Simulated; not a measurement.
Na-23 NMR of the central transition in RbNa3Li12Si4O16

Cell: a Materials Project structure (computed, not necessarily an observed phase), taken as it stands.

```cif
data_RbNa3Li12Si4O16
_symmetry_space_group_name_H-M 'I4/m'
_symmetry_Int_Tables_number 87
_cell_length_a 10.9854
_cell_length_b 10.9854
_cell_length_c 6.3558
_cell_angle_alpha 90.000
_cell_angle_beta 90.000
_cell_angle_gamma 90.000
loop_
_atom_site_label
_atom_site_type_symbol
_atom_site_symmetry_multiplicity
_atom_site_Wyckoff_symbol
_atom_site_fract_x
_atom_site_fract_y
_atom_site_fract_z
Rb Rb 2 a 0.0000 0.0000 0.0000
Na2 Na 4 d 0.0000 0.5000 0.7500
Na4 Na 2 b 0.0000 0.0000 0.5000
Li5 Li 8 h 0.4275 0.7863 0.5000
Li9 Li 16 i 0.2339 0.8924 0.7433
Si Si 8 h 0.2802 0.0748 0.5000
O21 O 16 i 0.3033 0.4164 0.2166
O29 O 8 h 0.9352 0.6606 0.5000
O33 O 8 h 0.3921 0.1748 0.5000
```

One atom of each set is listed; the run and its k-mesh use a cell of 36 atoms with edges of 8.39, 8.39, 8.39 Å.

Level of theory: DFT, r2SCAN, plane waves and PAW, scalar-relativistic, 500 eV cutoff, Γ-centred 4×4×4 k-points, Fermi–Dirac smearing 0.02 eV.

Na-23 has I = 3/2 and Q = 104.0 mb (Pyykkö 2018); at 16.4 T its Larmor frequency is ν₀ = 184.8 MHz. Only the quadrupole interaction is simulated: positions count from each site's isotropic chemical shift, and J coupling is left out, as are shift anisotropy and dipolar coupling, which fast spinning averages.

Problem. Simulate the second-order pattern (fast magic-angle spinning, Gaussian broadening 0.04 kHz) of site Na4 (8 O at 2.72 Å).

Solution. The calculation gives C_Q = 1.69 MHz and η = 0.00, so ν_Q = 0.845 MHz and the centre of gravity lies at -2.09 ppm (-0.386 kHz).

(offset (kHz), height): (-0.9996, 0), (-0.9602, 4), (-0.9207, 6), (-0.8813, 6), (-0.8419, 6), (-0.8024, 6), (-0.7630, 7), (-0.7235, 7), (-0.6841, 7), (-0.6446, 13), (-0.6052, 73), (-0.5658, 75), (-0.5263, 53), (-0.4869, 47), (-0.4474, 44), (-0.4080, 43), (-0.3686, 43), (-0.3291, 44), (-0.2897, 47), (-0.2502, 53), (-0.2108, 65), (-0.1713, 100), (-0.1319, 80), (-0.0925, 4)

An axis of threefold or higher order runs through Na4, so V_zz lies along it and η is zero.

The largest force is 0.5 eV/Å, so the atoms aren't at the calculated equilibrium and relaxing them would move these values.

Cost: the run behind this (36 atoms in its input) took 75 s of wall time on one thread of AMD EPYC 9R14 (Zen 4). Command: `dft run input.yaml --threads 1 --pin off --max-ram 2560MiB --backend cpu --events-out ev --progress --plain --runs-dir out`. The host was shared, so the time is rough. The program was a development build.
